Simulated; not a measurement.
**TaNi3: equation of state with LDA**

Crystal: TaNi3.

```
Ta Ni
1.0
    -1.81350    1.81350    3.72750
     1.81350   -1.81350    3.72750
     1.81350    1.81350   -3.72750
Ta Ni
1 3
Direct
  0.00000 0.00000 0.00000
  0.50000 0.50000 0.00000
  0.25000 0.75000 0.50000
  0.75000 0.25000 0.50000
```

```json
{
 "Program": "unnamed code",
 "Task": "equation of state",
 "Functional": "LDA",
 "Potentials or basis": "built-in PAW",
 "Cutoff": "420 eV",
 "Density cutoff": "1680 eV",
 "k mesh": "10 × 10 × 10",
 "Occupations": "fermi-dirac, width 0.05 eV",
 "Spin": "collinear spin, ferromagnetic start",
 "Starting moments": "[0.0, 1.0, 1.0, 1.0] μB"
}
```

The equilibrium volume is 11.56 Å³/atom (rough: see the caveat) and the bulk modulus at fixed shape and positions is 266 GPa (rough).

Energy against volume, from the lowest point:
| volume (Å³/atom) | energy (meV/atom) |
| --- | --- |
| 11.523 | 0.00 |
| 11.769 | 2.77 |
| 12.014 | 13.36 |
| 12.259 | 30.90 |
| 12.504 | 54.62 |
| 12.749 | 83.81 |
| 12.994 | 117.88 |

All runs of the series together: 46 s on 2 threads of AMD EPYC 9R45 96-Core Processor (Zen 5) (shared host).

Caveat: the minimum lies near or beyond the end of the volumes run; the cell was scaled at fixed shape and fractional positions, which overstates the stiffness of a crystal with free parameters, most of all of layers and chains. The run has no spin-orbit coupling, so splittings on Ta are missing.
